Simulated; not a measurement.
## Equation of state of LiPd

Space group P-6m2 (No. 187). a = 2.776 Å, b = 2.776 Å, c = 4.106 Å, α = 90.00°, β = 90.00°, γ = 120.00°
| atom | site | symmetry | x | y | z |
| --- | --- | --- | --- | --- | --- |
| Li | 1a | -6m2 | 0.0000 | 0.0000 | 0.0000 |
| Pd | 1d | -6m2 | 0.3333 | 0.6667 | 0.5000 |

The runs use the primitive cell with vectors (2.776, 0.000, 0.000), (-1.388, 2.404, 0.000), (0.000, 0.000, 4.106) Å, to which the k mesh refers.

Structure from Materials Project entry mp-2744 (possibly hypothetical), not relaxed further.

Spin polarisation is left out, and whether a magnetic state lies lower isn't shown here.

Levels of theory: DFT, r2SCAN, all-electron LAPW, scalar-relativistic; DFT, r2SCAN, PAW with the program's default frozen-core files, scalar-relativistic.

For LAPW: a Γ-centred 15×15×9 k mesh, Fermi–Dirac smearing of 0.05 eV, basis error target 1 meV/atom, no spin polarisation. PAW takes a cutoff of 500 eV at this cell (files made with PBE, cores remade for this functional). The runs share mesh, smearing and spin set-up. Plane-wave (PAW) pressures include the program's estimate of the Pulay term.

The cell above is scaled evenly, with fractional coordinates and shape held.

```tsv
V/V(cell)	V (Å³/atom)	P, LAPW (GPa)	P, PAW (GPa)
0.9600	13.156	4.01	4.02
0.9800	13.430	?	?
1.0000	13.704	-0.01	-0.01
1.0200	13.978	-1.69	-1.69
1.0400	14.252	-3.18	-3.18
```

Question: Fill in the row V/V(cell) = 0.9800.

Answer: P, LAPW (GPa) = 1.88, P, PAW (GPa) = 1.89.

Question: What do Birch–Murnaghan fits to the pressures give?

Answer: LAPW: V0 = 13.70 Å³/atom, B0 = 89 GPa, B0′ = 5.0; PAW: V0 = 13.70 Å³/atom, B0 = 89 GPa, B0′ = 5.0.

PAW's V0 lies 0.01 % from the all-electron value and its B0 0.0 %. With shape and internal coordinates held, B0 is an upper bound to the relaxed modulus.

Run times: 10 timed runs behind this (inputs of 2 atoms) needed 13 to 47 s of wall time each (median 36 s), on one thread (processor not recorded). Launch command: `dft run input.yaml --threads 1 --pin off --max-ram 2048MiB --backend cpu --events-out ev --progress --plain --runs-dir out`. The program was a development build.
